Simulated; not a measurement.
# ZnPd: from pressures at one cell to lattice constants

```cif
data_structure
_symmetry_space_group_name_H-M 'P4/mmm'
_symmetry_Int_Tables_number 123
_cell_length_a 2.8991
_cell_length_b 2.8991
_cell_length_c 3.3460
_cell_angle_alpha 90.000
_cell_angle_beta 90.000
_cell_angle_gamma 90.000
_cell_volume 28.12
loop_
_atom_site_label
_atom_site_type_symbol
_atom_site_symmetry_multiplicity
_atom_site_Wyckoff_symbol
_atom_site_fract_x
_atom_site_fract_y
_atom_site_fract_z
_atom_site_occupancy
Zn1 Zn 1 d 0.50000 0.50000 0.50000 1
Pd1 Pd 1 a 0.00000 0.00000 0.00000 1
```

The runs use the primitive cell with vectors (2.899, 0.000, 0.000), (0.000, 2.899, 0.000), (0.000, 0.000, 3.346) Å, to which the k mesh refers.

The cell is COD entry 1538775, as deposited and not checked against the literature; nothing was relaxed.

Spin polarisation is left out, and whether a magnetic state lies lower isn't shown here.

All-electron LAPW, scalar-relativistic.

Numerical set-up: a Γ-centred 14×14×12 k mesh, Fermi–Dirac smearing of 0.08 eV, basis error target 1 meV/atom, no spin polarisation.

With PBE, a Birch–Murnaghan fit over five volumes gives V0 = 14.43 Å³/atom, B0 = 140.4 GPa and B0′ = 5.22. At the listed cell (14.06 Å³/atom) the functionals give these pressures:

| functional | P (GPa) |
| --- | --- |
| PBE | 3.84 |
| LDA | -9.40 |
| PBEsol | -4.09 |
| r²SCAN | -1.54 |

Q: Taking the stiffness at this cell, B = B0 + B0′P = 160.4 GPa, to hold for all functionals, estimate each one's zero-pressure volume for this shape.

A: Murnaghan's form from the cell, V0 = V (1 − B0′P/B)^(−1/B0′), gives LDA 13.36, PBEsol 13.73, r²SCAN 13.93 Å³/atom, against 14.43 for PBE; in length, LDA -2.5 %, PBEsol -1.6 %, r²SCAN -1.2 % from PBE. Each functional's own stiffness differs, by 20 to 30 % at times, and the shifts of volume are uncertain by as much.

Q: A second LDA run at V/V(cell) = 0.96 gives -3.18 GPa. Use both LDA points to improve its estimate.

A: The mean modulus over that step is −ΔP/Δln V = 152 GPa. A Murnaghan curve with the same B0′ through both points has B0 = 186 GPa and V0 = 13.26 Å³/atom, which replaces the first estimate of 13.36.

Q: A second r²SCAN run at V/V(cell) = 1.04 gives -6.90 GPa. Use both r²SCAN points to improve its estimate.

A: The mean modulus over that step is −ΔP/Δln V = 137 GPa. A Murnaghan curve with the same B0′ through both points has B0 = 159 GPa and V0 = 13.92 Å³/atom, which confirms the first estimate of 13.93.

Run times: 10 timed runs behind this (inputs of 2 atoms) took 32 to 42 s of wall time each (median 37 s), on one thread (processor not recorded). Launch command of the longest: `dft run input.yaml --threads 1 --pin off --max-ram 2048MiB --backend cpu --events-out ev --progress --plain --runs-dir out`. The program was a development build.
